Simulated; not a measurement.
## Spin spirals in TlCrSe₂ (R3m)

```
Cr Tl Se
1.0
     1.66023    0.95853    9.53722
    -1.66023    0.95853    9.53722
     0.00000   -1.91706    9.53722
Cr Tl Se
1 1 2
Direct
  0.00390 0.00390 0.00390
  0.83733 0.83733 0.83733
  0.61719 0.61719 0.61719
  0.72358 0.72358 0.72358
```

Geometry: a structure from the Materials Project; nothing is relaxed.

Settings: LDA, 10×10×10 k mesh, Fermi–Dirac smearing of 0.05 eV. PAW means the program on its default frozen-core files. Site moments are integrated in spheres about the atoms. Start moments (μB): Cr1 -0.4.

Flat spirals without spin–orbit coupling: moments start in the xy plane and turn about z by q·R from cell to cell, and their directions inside a cell are free. q runs from Γ to T = (-0.500, -0.500, -0.500) in reciprocal cell vectors. Energies count from each method's run at q = 0. Each q is a vector of the k mesh, and the mesh is shifted by q/2 where needed, so that both spin components are sampled on the same points as at q = 0.

```csv
fraction of Γ–T,q (1/Å),ΔF PAW (meV/cell),"largest moment, PAW (μB)"
0.000,0.000,0.0,0.37
0.200,0.066,+0.1,0.37
0.400,0.132,+0.5,0.37
0.600,0.198,?,0.37
0.800,0.264,+1.2,0.37
1.000,0.329,+1.3,0.37
```

Question: Fill in "ΔF PAW (meV/cell)" for the row "0.600".

Answer: +0.9.

q = 0 is the lowest point, but the next lies within 4.0 meV per cell, which this mesh may not resolve.

The PAW files were made with PBE; the program remakes their cores once for the run's functional and then keeps them frozen. The runs typed with the search for lower states off end where their start leads. Spin–orbit coupling is left out although heavy atoms are present. These are results for the start and cell typed. The real compound can order otherwise, in a larger cell, or not at all, since semilocal functionals at zero temperature often overstate magnetism.

Timing: 6 timed runs behind this (inputs of 4 atoms) took 2.5 to 2.9 min of wall time each (median 2.6 min), on 2 threads of AMD EPYC 7R43 (Zen 3). Launch command: `dft run input.yaml --threads 2 --pin off --max-ram 6144MiB --backend cpu --events-out ev --progress --plain --runs-dir out`. The hosts were shared with other jobs. The program was a development build.
